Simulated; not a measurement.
# Ca₄Al₆WO₁₆: what each run costs

Cell: 27 atoms, space group I-43m, a = 8.193 Å, b = 8.193 Å, c = 8.193 Å, α = 109.47°, β = 109.47°, γ = 109.47°.

All runs are DFT with the program on 1 thread of Arm Neoverse V1 (aarch64; 8 cores open to the job, memory cap 2.5 GiB, no GPU), a shared host.

(1) Rank the runs by wall time, shortest first.
A. single point, r2SCAN, 500 eV, 3×3×3 k-points, smearing 0.02 eV
B. single point, PBE with spin–orbit coupling, 420 eV, 3×3×3 k-points, smearing 0.02 eV
C. single point, PBE, 420 eV, 3×3×3 k-points, smearing 0.02 eV

## Answers

(1) C (35 s, 0.73 GiB), A (68 s, 1.5 GiB), B (6.8 min, 2.1 GiB).
